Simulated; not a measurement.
# SiO2: properties at the relaxed cell

The task here is to estimate one member of a computed series from the others.

Computed with an electronic-structure code (DFT r2SCAN, scalar-relativistic, plane waves, PAW, unless a step's input says otherwise).

### The system as given

The structure is trigonal, space group P3_121 (No. 152). Conventional cell: a = 4.921 Å, b = 4.921 Å, c = 5.416 Å, α = 90.00°, β = 90.00°, γ = 120.00°. Around Si (site symmetry 2) lie 4 O at 1.61 to 1.62 Å. O (site symmetry 1) is surrounded by 2 Si at 1.61 to 1.62 Å.

Coordinates:

```xyz
9
Lattice="4.9209 0.0000 0.0000 -2.4605 4.2616 0.0000 0.0000 0.0000 5.4164" Properties=species:S:1:pos:R:3 pbc="T T T"
Si    1.3065    2.2630    0.0000
Si   -1.1539    1.9987    3.6109
Si    2.3079    0.0000    1.8055
O     0.3071    1.7610    4.2497
O     0.7818    3.6470    0.6388
O    -1.0889    3.1152    2.4443
O     1.3716    1.1464    1.1666
O     3.2423    0.6146    2.9721
O     2.7675    2.5006    4.7776
```

It goes back to an entry of the Materials Project, which need not be the stable form.

It is the result of an earlier relaxation at this level (volume 12.62 Å³/atom; gap on the mesh: 6.60 eV).

The first run:

The input, input.yaml:

```yaml
crystal:
  lattice:
    - [4.8712155464, 0.0, 0.0]
    - [-2.4356077732, 4.2185964105, 0.0]
    - [0.0, 0.0, 5.3616588016]
  atoms:
    - { symbol: Si, position: [0.5310125334, 0.5310125334, 0.0] }
    - { symbol: Si, position: [0.0, 0.4689874666, 0.6666666667] }
    - { symbol: Si, position: [0.4689874666, 0.0, 0.3333333333] }
    - { symbol: O, position: [0.2690126849, 0.4132292137, 0.784607558] }
    - { symbol: O, position: [0.5867707863, 0.8557834712, 0.1179408913] }
    - { symbol: O, position: [0.1442165288, 0.7309873151, 0.4512742247] }
    - { symbol: O, position: [0.4132292137, 0.2690126849, 0.215392442] }
    - { symbol: O, position: [0.7309873151, 0.1442165288, 0.5487257753] }
    - { symbol: O, position: [0.8557834712, 0.5867707863, 0.8820591087] }
basis:
  ecutwfc: 500
kpoints:
  mp_grid: { grid: [6, 6, 4] }
hamiltonian:
  xc: r2scan
scf:
  occupations: { method: gaussian, width: 0.02 }
output:
  forces: true
  stress: true
  eigenvalues: true
relax:
  adjacent_minimum: "off"
  f_tol: 0.01
  max_steps: 30
  cell: { stress_tol: 0.1, fix: [volume] }
```

Launch:

```console
$ dft run input.yaml --threads 2 --pin off --max-ram 5120MiB --backend cpu --events-out ev --progress --plain --runs-dir out
```

Steps of the session up to this table: The cell scaled to 0.97 of its volume; Volume × 1.03; The cell scaled to 0.94 of its volume; Volume × 1.06; Volume × 0.91; Volume × 1.10; The cell scaled to 0.88 of its volume.

One of the session's tables, all rows but one given; the rest of the session is left out.

It belongs to the step «Equation of state». 

| volume (Å³/atom) | energy above the lowest point (meV/atom) | pressure (GPa) | gap on the mesh (eV) |
| --- | --- | --- | --- |
| 11.106 | 28.5 | 6.92 | 7.09 |
| 11.485 | ? | ? | ? |
| 11.864 | 6.1 | 2.80 | 6.83 |
| 12.242 | 1.4 | 1.26 | 6.71 |
| 12.621 | 0.0 | 0.00 | 6.60 |
| 13.000 | 1.3 | -1.03 | 6.50 |
| 13.378 | 4.7 | -1.89 | 6.39 |
| 13.883 | 12.1 | -2.91 | 6.23 |

Q: Estimate the row for volume (Å³/atom) = 11.485 from the others.

Worked estimate for «energy above the lowest point (meV/atom)». A straight line through the neighbours (11.106, 28.5) and (11.864, 6.1) gives 28.5 + (6.1 − 28.5) × (11.485 − 11.106) / (11.864 − 11.106) = 17.3; a parabola fitted to 3 rows on both sides gives 15.1.

**Answer.** energy above the lowest point (meV/atom): 14.9; pressure (GPa): 4.67; gap on the mesh (eV): 6.95. In «energy above the lowest point (meV/atom)» the line misses by +2.4 and the parabola by +0.2.

Wall times with 9 atoms in the input, where recorded: r2SCAN cell relaxation, 45 s; r2SCAN fixed-volume relaxation (7 runs), 64 s to 1.7 min each. They ran on 2 threads of Arm Neoverse V1. The times give a sense of scale, and aren't a controlled comparison. The hosts were shared, and the program was a development build.
